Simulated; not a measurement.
# NdH2 (Fm-3m): further runs, part 2 of 3

Earlier steps stand in the parts before.

### 3 Phonons, PBEsol, collinear spin, ferromagnetic start

Input file input.yaml:

```yaml
crystal:
  lattice:
    - [0.0, 2.735, 2.735]
    - [2.735, 0.0, 2.735]
    - [2.735, 2.735, 0.0]
  atoms:
    - { symbol: Nd, position: [0.0, 0.0, 0.0], spin: 3.0 }
    - { symbol: H, position: [0.75, 0.75, 0.75] }
    - { symbol: H, position: [0.25, 0.25, 0.25] }
hamiltonian:
  xc: pbesol
  pseudopotentials: { kind: paw }
magnetization:
  spin_polarized: true
kpoints:
  mp_grid: { grid: [6, 6, 6] }
scf:
  occupations: { method: fermi_dirac, width: 0.05 }
phonons:
  method: dfpt
```

Potentials or basis: built-in PAW.

On the command line:

```
$ dft run input.yaml --threads 2 --pin off --max-ram 5632MiB --backend cpu --events-out ev --progress --plain --runs-dir out
```

The log of the run:

```text
Warning: where an SCF of this run starts from atoms to list the orders of its open shells, Nd (site 0, from 0) starts with 3.13 μB on its 4f shell, in the place of the 3.00 μB that the deck gives it: an open f shell starts with all that it can hold by Hund's first rule. To start from spheres of the given moment, type scf.initial_density.shell_occupations: []
Warning: RAYON_NUM_THREADS=2 ignored (pool sized by the plan → 2); use --threads N
band count auto-derived: 17 (N_el = 16.0; filled up to band 8; 14 by the electrons, moments and atoms)
zone centre: on kpoints.mp_grid the ground state, and the responses unless they are solved on pairs of k-points, stand on 30 of the mesh's 216 k-points, reduced under 8 symmetry operations, with k and −k counted as one. Each operation leaves every solved displacement unchanged or reverses it
Engine: dft, x86_64-unknown-linux-gnu
Pseudopotentials: kind: paw
Pseudopotential: Nd, paw, valence charge 14, recommended cutoff 420 eV (normal), Nd.paw
Pseudopotential: H, paw, valence charge 1, recommended cutoff 420 eV (normal), H.paw
Functional definition: PBEsol
  exchange = pbesol_x
  correlation = pbesol_c
Crystal: 3 atoms, lattice volume = 40.917 Å³
Basis set: ecut = 420 eV, 821 PW (Γ), exchange–correlation on 54×54×54 points (8 copies of the dense FFT grid, shifted against one another)
Bands: 17, of which v1, the nominal top of the filled ones, is band 8 counted from 1 (7 counted from 0)
Symmetry: 48 space group operations
Space group: Fm-3m (ITA 225), of the structure as read, at distance tolerance 3.4e-5 Å
Magnetic group: BNS 225.116 (UNI 1618), of the structure as read, at distance tolerance 3.4e-5 Å
k-points: 16 of 216
Non-local potential: Nd, projectors of the file, l = 0: 3, l = 1: 2, l = 2: 2, l = 3: 3
Non-local potential: H, projectors of the file, l = 0: 2, l = 1: 1
PAW form: soft (Blöchl's): semilocal exchange-correlation on the pseudo side does not see the compensation charge
PAW frozen core: Nd, regenerated for the run's functional, and the local potential with it (the file was generated under x = pbe(κ = 0.804, μ = 0.2195149727645171), c = pbe(β = 0.06672455060314922))
PAW one-centre angular grid: Nd, 590 points (default); XC on 64 Gauss nodes
PAW one-centre angular grid: H, 110 points (default); XC on 64 Gauss nodes
Initial density: superposition of atomic densities (chi_scale 0.1, normalization cell, long waves kept (reshape's long-wave potential 0.00 eV rms))
Initial wavefunctions: pseudopotential atomic-orbital guess
Functional: x = pbesol(κ = 0.804, μ = 0.12345679012345678), c = pbesol(β = 0.046)
SCF 1 converged in 15 iterations: F = -7268.778228 eV  dr2 = 2.04e-10
[... 13 lines left out ...]
SCF iter   4: F=-7268.778228 eV  HF=-7268.778228 eV  |F-HF|=3.64e-12  |Δ(HF+E_count)|=  7.28e-12  Δρ=7.91e-8 (↑7.91e-8 ↓2.70e-8)  dr2=4.87e-12  dr2_m=3.83e-13  M=3.643 μB ∫|m|=3.711 μB  ethr=1.00e-12  ⟨swp⟩=5.6  Hψ=3393  notcnv=0
SCF 2 converged in 4 iterations: F = -7268.778228 eV  dr2 = 4.87e-12
DFPT response loops at Γ: preconditioner auto → Kerker (q_TF=auto, 2.333 Å⁻¹) (partly filled bands, converged f_vac=0.000); β = 1.00, the filter's whole step (`scf.mixing.beta` (0.30) is not read by the response loops under this deck's `scf.mixing.preconditioner`; to damp them name `kerker` or `kerker_dos`, under which they read `scf.mixing.beta`, and type it under 1.00, their step now; both keys bind the ground state too); Broyden in place of MSR1
SCF converged after 4 iterations
Magnetization: 3.6428 μB (9.8214 up, 6.1786 down)
Absolute magnetization: 3.7106 μB (∫|ρ↑−ρ↓|, with the PAW one-centre terms)
Spin contamination: 0.0062 ħ² per cell (⟨S²⟩ above its minimum at these occupations)
Per-site moments (μB) at R_I (Å): [(3.131394498300342, 0.9770390352320563), (0.005285808014084861, 0.9770390352320563), (0.005285808014084634, 0.9770390352320565)]
Free energy (F): -7268.778228 eV
Harris-Foulkes:  -7268.778228 eV  (|F-HF|=3.64e-12)
Internal energy: -7268.759578 eV  (E = F + TS)
E sigma→0 (E₀):  -7268.768903 eV
Entropy (-TS):   -0.018650 eV (-6.217 meV/atom)
Fermi energy:    9.860706 eV
--- Per-component energies (eV) ---
  E_band       = -37.684827
  E_kinetic    = 386.127682
  E_local      = -818.482051  (includes V_loc(G=0)·N_el)
  E_nonlocal   = 54.022643
  E_hartree    = 317.815094
  E_xc         = -240.457757
  E_vxc        = -264.734020  (∫ρ·V_xc dr)
  E_paw        = -5711.287627  (= ΣΔE_a)
  E_vpaw       = -30.246867  (= ΣTr[D̂ρ^β])
  E_aug_tail   = -0.002336  (compensation charges beyond the density's cutoff)
  E_ewald      = -1256.863409
  E_core_change = 0.368182  (= ΣΔE_core)
  E_smearing   = -0.018650  (= −TS)
  E_closure    = 0.000000  (closes the sum)
  Σ components = -7268.778228   (vs F -7268.778228, Δ=0.00e0)
--- Band table (eV; the first three rows and the last of 60) ---
  k-point 0 ↑: bands = ["-27.2755", "-8.1230", "-8.1230", "-8.1230", "3.1714", "7.9189", "9.7350", "9.7350", "9.7350", "10.0190", "10.0190", "10.0190", "11.1955", "11.1955", "11.1955", "11.9427", "13.6710"]
  k-point 1 ↑: bands = ["-27.2568", "-8.3474", "-8.1480", "-8.1480", "3.7510", "7.2455", "9.6465", "9.6465", "9.7368", "9.9713", "10.0462", "10.0462", "10.7463", "11.5165", "11.5165", "13.4575", "13.4575"]
  k-point 2 ↑: bands = ["-27.2191", "-8.7598", "-8.1972", "-8.1972", "4.6444", "6.8882", "9.5475", "9.5475", "9.7405", "9.8976", "10.1299", "10.1299", "10.6090", "11.4615", "11.4615", "14.1756", "14.1756"]
  k-point 29 ↓: bands = ["-25.6632", "-7.6914", "-7.3800", "-7.2226", "6.0206", "7.0650", "9.6565", "11.8784", "11.8803", "11.9179", "12.0186", "12.0754", "12.3252", "12.3521", "14.1366", "16.2593", "16.7532"]
--- Phonons (Γ-DFPT): 2 representative perturbations + reference, on 30 of 216 k-points (Σ response iterations 16) ---
  k mesh reduced under 8 symmetry operations, with k and −k counted as one. Each operation leaves every solved displacement unchanged or reverses it
  ASR residual: 1.867e-4 → 0.000e0 eV/Å²; symmetrization residual: 2.574e-8 eV/Å²
  ASR residual per site (eV/Å²): 1.87e-4 6.17e-6 6.17e-6
  Γ frequencies (cm⁻¹): 0.00 0.00 0.00 839.46 839.46 839.46 975.51 975.51 975.51
  non-analytic LO–TO correction: not included (Born effective charges unavailable; polar crystals: no LO–TO splitting at Γ)
```

Run time: 7.6 s. Hardware: 2 threads of AMD EPYC 7R13 (Zen 3), shared host; peak memory 0.47 GiB.

What came out:

- Free energy: -7268.7782 eV
- Band gap on the k mesh: none (metal or under the smearing width)
- Net moment: 3.64 μB per cell
- Absolute moment: 3.71 μB per cell
- Site moments: Nd +3.13; H +0.01 μB

Levels at points of the mesh, in eV from the Fermi level:
Spin up:
```csv
k point,band 7,band 8,band 9,band 10,band 11,band 12,band 13,band 14
"(0.00, 0.00, 0.00)",-0.13,-0.13,-0.13,0.16,0.16,0.16,1.33,1.33
"(0.00, 0.00, -0.50)",-0.34,-0.34,-0.12,0.05,0.34,0.34,0.73,1.35
"(0.00, -0.50, -0.50)",-1.66,-0.33,-0.33,-0.33,0.32,0.32,0.57,0.63
"(-0.50, 0.00, -0.50)",-1.66,-0.33,-0.33,-0.33,0.32,0.32,0.57,0.63
```
Spin down:
| k point | band 4 | band 5 | band 6 | band 7 | band 8 | band 9 |
| --- | --- | --- | --- | --- | --- | --- |
| (0.00, 0.00, 0.00) | -16.78 | -6.33 | -1.71 | 1.81 | 1.81 | 1.81 |
| (0.00, 0.00, -0.50) | -16.89 | -4.90 | -2.22 | 1.62 | 2.01 | 2.01 |
| (0.00, -0.50, -0.50) | -17.07 | -4.34 | -2.25 | -0.90 | 2.02 | 2.03 |
| (-0.50, 0.00, -0.50) | -17.07 | -4.34 | -2.25 | -0.90 | 2.02 | 2.03 |

Caveat: the magnetic or orbital state may not be the lowest; this version of the program is known to err on some quantities of such runs, which are left out of the summary and shouldn't be taken from the log; spin-orbit coupling is left out, which moves the levels of the heavy elements; without U or exact exchange the f levels are misplaced, which can close gaps and shift moments and volumes; the PAW data sets come from PBE, with cores solved anew for the run's functional, which leaves a small shift of forces and pressure. The state reached can hang on the start; a lower one may exist.

### 4 Phonons, LDA, collinear spin, ferromagnetic start

Changes to input.yaml since step 3:

```diff
@@ -10,3 +10,3 @@
 hamiltonian:
-  xc: pbesol
+  xc: lda
   pseudopotentials: { kind: paw }
```

Potentials or basis: built-in PAW.

On the command line:

```
$ dft run input.yaml --threads 2 --pin off --max-ram 5632MiB --backend cpu --events-out ev --progress --plain --runs-dir out
```

The log of the run:

```text
Warning: where an SCF of this run starts from atoms to list the orders of its open shells, Nd (site 0, from 0) starts with 3.13 μB on its 4f shell, in the place of the 3.00 μB that the deck gives it: an open f shell starts with all that it can hold by Hund's first rule. To start from spheres of the given moment, type scf.initial_density.shell_occupations: []
Warning: RAYON_NUM_THREADS=2 ignored (pool sized by the plan → 2); use --threads N
band count auto-derived: 17 (N_el = 16.0; filled up to band 8; 14 by the electrons, moments and atoms)
zone centre: on kpoints.mp_grid the ground state, and the responses unless they are solved on pairs of k-points, stand on 30 of the mesh's 216 k-points, reduced under 8 symmetry operations, with k and −k counted as one. Each operation leaves every solved displacement unchanged or reverses it
Engine: dft, x86_64-unknown-linux-gnu
Pseudopotentials: kind: paw
Pseudopotential: Nd, paw, valence charge 14, recommended cutoff 420 eV (normal), Nd.paw
Pseudopotential: H, paw, valence charge 1, recommended cutoff 420 eV (normal), H.paw
Functional definition: SPW92
  exchange = slater_x
  correlation = pw_c
Crystal: 3 atoms, lattice volume = 40.917 Å³
Basis set: ecut = 420 eV, 821 PW (Γ), exchange–correlation on 54×54×54 points (8 copies of the dense FFT grid, shifted against one another)
Bands: 17, of which v1, the nominal top of the filled ones, is band 8 counted from 1 (7 counted from 0)
Symmetry: 48 space group operations
Space group: Fm-3m (ITA 225), of the structure as read, at distance tolerance 3.4e-5 Å
Magnetic group: BNS 225.116 (UNI 1618), of the structure as read, at distance tolerance 3.4e-5 Å
k-points: 16 of 216
Non-local potential: Nd, projectors of the file, l = 0: 3, l = 1: 2, l = 2: 2, l = 3: 3
Non-local potential: H, projectors of the file, l = 0: 2, l = 1: 1
PAW form: soft (Blöchl's): semilocal exchange-correlation on the pseudo side does not see the compensation charge
PAW frozen core: Nd, regenerated for the run's functional, and the local potential with it (the file was generated under x = pbe(κ = 0.804, μ = 0.2195149727645171), c = pbe(β = 0.06672455060314922))
PAW one-centre angular grid: Nd, 590 points (default); XC on 64 Gauss nodes
PAW one-centre angular grid: H, 110 points (default); XC on 64 Gauss nodes
Initial density: superposition of atomic densities (chi_scale 0.1, normalization cell, long waves kept (reshape's long-wave potential 0.00 eV rms))
Initial wavefunctions: pseudopotential atomic-orbital guess
Functional: x = slater, c = lda
SCF 1 converged in 14 iterations: F = -7176.838745 eV  dr2 = 6.58e-8
a single point of the input's cell can leave the moments in the input for a lower state (scf.lower_state_search): this run first made a single point of its cell. This run's own SCFs start from the density of the state that the single point found, with the moments in the input. The single point stayed on the moments in the input.
[... 13 lines left out ...]
SCF 2 converged in 6 iterations: F = -7176.838745 eV  dr2 = 5.70e-13
DFPT response loops at Γ: preconditioner auto → Kerker (q_TF=auto, 2.333 Å⁻¹) (partly filled bands, converged f_vac=0.000); β = 1.00, the filter's whole step (`scf.mixing.beta` (0.30) is not read by the response loops under this deck's `scf.mixing.preconditioner`; to damp them name `kerker` or `kerker_dos`, under which they read `scf.mixing.beta`, and type it under 1.00, their step now; both keys bind the ground state too); Broyden in place of MSR1
SCF converged after 6 iterations
Magnetization: 3.6341 μB (9.8171 up, 6.1829 down)
Absolute magnetization: 3.6888 μB (∫|ρ↑−ρ↓|, with the PAW one-centre terms)
Spin contamination: 0.0080 ħ² per cell (⟨S²⟩ above its minimum at these occupations)
Per-site moments (μB) at R_I (Å): [(3.1412636708712434, 0.9770390352320563), (0.009046738032464748, 0.9770390352320563), (0.009046738032464578, 0.9770390352320565)]
Free energy (F): -7176.838745 eV
Harris-Foulkes:  -7176.838745 eV  (|F-HF|=2.73e-12)
Internal energy: -7176.780112 eV  (E = F + TS)
E sigma→0 (E₀):  -7176.809428 eV
Entropy (-TS):   -0.058632 eV (-19.544 meV/atom)
Fermi energy:    9.764686 eV
--- Per-component energies (eV) ---
  E_band       = -39.141808
  E_kinetic    = 385.946610
  E_local      = -822.826851  (includes V_loc(G=0)·N_el)
  E_nonlocal   = 57.177710
  E_hartree    = 319.093412
  E_xc         = -239.997842
  E_vxc        = -264.621406  (∫ρ·V_xc dr)
  E_paw        = -5620.018855  (= ΣΔE_a)
  E_vpaw       = -33.002378  (= ΣTr[D̂ρ^β])
  E_aug_tail   = -0.002298  (compensation charges beyond the density's cutoff)
  E_ewald      = -1256.863409
  E_core_change = 0.711410  (= ΣΔE_core)
  E_smearing   = -0.058632  (= −TS)
  E_closure    = 0.000000  (closes the sum)
  Σ components = -7176.838745   (vs F -7176.838745, Δ=0.00e0)
--- Band table (eV; the first three rows and the last of 60) ---
  k-point 0 ↑: bands = ["-27.3890", "-8.2294", "-8.2294", "-8.2294", "3.0723", "7.7160", "9.7760", "9.7760", "9.7760", "9.7873", "9.7873", "9.7873", "11.0547", "11.0547", "11.0547", "11.6292", "13.5287"]
  k-point 1 ↑: bands = ["-27.3702", "-8.4549", "-8.2545", "-8.2545", "3.6521", "7.0833", "9.6906", "9.6906", "9.7340", "9.7891", "9.8048", "9.8048", "10.4230", "11.3812", "11.3812", "13.3203", "13.3203"]
  k-point 2 ↑: bands = ["-27.3324", "-8.8690", "-8.3041", "-8.3041", "4.5311", "6.7637", "9.5891", "9.5891", "9.6758", "9.7929", "9.8891", "9.8891", "10.2433", "11.3291", "11.3291", "14.0372", "14.0372"]
  k-point 29 ↓: bands = ["-25.8243", "-7.8297", "-7.5166", "-7.3584", "5.9206", "6.9835", "9.4034", "11.6988", "11.7505", "11.8394", "11.8680", "11.9348", "11.9942", "12.0213", "13.8859", "16.0828", "16.5777"]
--- Phonons (Γ-DFPT): 2 representative perturbations + reference, on 30 of 216 k-points (Σ response iterations 15) ---
  k mesh reduced under 8 symmetry operations, with k and −k counted as one. Each operation leaves every solved displacement unchanged or reverses it
  ASR residual: 3.010e-5 → 0.000e0 eV/Å²; symmetrization residual: 4.316e-7 eV/Å²
  ASR residual per site (eV/Å²): 3.01e-5 4.36e-6 4.36e-6
  Γ frequencies (cm⁻¹): 0.00 0.00 0.00 830.42 830.42 830.42 968.02 968.02 968.02
  non-analytic LO–TO correction: not included (Born effective charges unavailable; polar crystals: no LO–TO splitting at Γ)
```

It took 6.2 s on 2 threads of AMD EPYC 9R14 (Zen 4), shared host; peak memory 0.47 GiB.

Results:

| Item | Value |
| --- | --- |
| Free energy | -7176.8387 eV |
| Band gap on the k mesh | none (metal or under the smearing width) |
| Net moment | 3.63 μB per cell |
| Absolute moment | 3.69 μB per cell |
| Site moments | Nd +3.14; H +0.01 μB |

Levels at points of the mesh, in eV from the Fermi level:
Spin up:
| k point | band 6 | band 7 | band 8 | band 9 | band 10 | band 11 | band 12 | band 13 | band 14 | band 15 |
| --- | --- | --- | --- | --- | --- | --- | --- | --- | --- | --- |
| (0.00, 0.00, 0.00) | -2.05 | 0.01 | 0.01 | 0.01 | 0.02 | 0.02 | 0.02 | 1.29 | 1.29 | 1.29 |
| (0.00, 0.00, -0.50) | -2.53 | -0.21 | -0.21 | -0.06 | 0.03 | 0.19 | 0.19 | 0.46 | 1.31 | 1.31 |
| (0.00, -0.50, -0.50) | -2.55 | -1.62 | -0.19 | -0.19 | -0.18 | 0.17 | 0.17 | 0.34 | 0.43 | 5.41 |
| (-0.50, 0.00, -0.50) | -2.55 | -1.62 | -0.19 | -0.19 | -0.18 | 0.17 | 0.17 | 0.34 | 0.43 | 5.41 |
Spin down:
| k point | band 2 | band 3 | band 4 | band 5 | band 6 | band 7 | band 8 | band 9 | band 10 | band 11 |
| --- | --- | --- | --- | --- | --- | --- | --- | --- | --- | --- |
| (0.00, 0.00, 0.00) | -16.82 | -16.82 | -16.82 | -6.39 | -1.68 | 1.82 | 1.82 | 1.82 | 1.83 | 1.83 |
| (0.00, 0.00, -0.50) | -17.75 | -16.93 | -16.93 | -4.92 | -2.20 | 1.58 | 1.89 | 1.89 | 2.02 | 2.02 |
| (0.00, -0.50, -0.50) | -17.74 | -17.11 | -17.11 | -4.35 | -2.22 | -1.06 | 1.99 | 2.04 | 2.04 | 2.23 |
| (-0.50, 0.00, -0.50) | -17.74 | -17.11 | -17.11 | -4.35 | -2.22 | -1.06 | 1.99 | 2.04 | 2.04 | 2.23 |

Caveat: the magnetic or orbital state may not be the lowest; this version of the program is known to err on some quantities of such runs, which are left out of the summary and shouldn't be taken from the log; spin-orbit coupling is left out, which moves the levels of the heavy elements; without U or exact exchange the f levels are misplaced, which can close gaps and shift moments and volumes; the PAW data sets come from PBE, with cores solved anew for the run's functional, which leaves a small shift of forces and pressure.

[end of part 2 of 3]
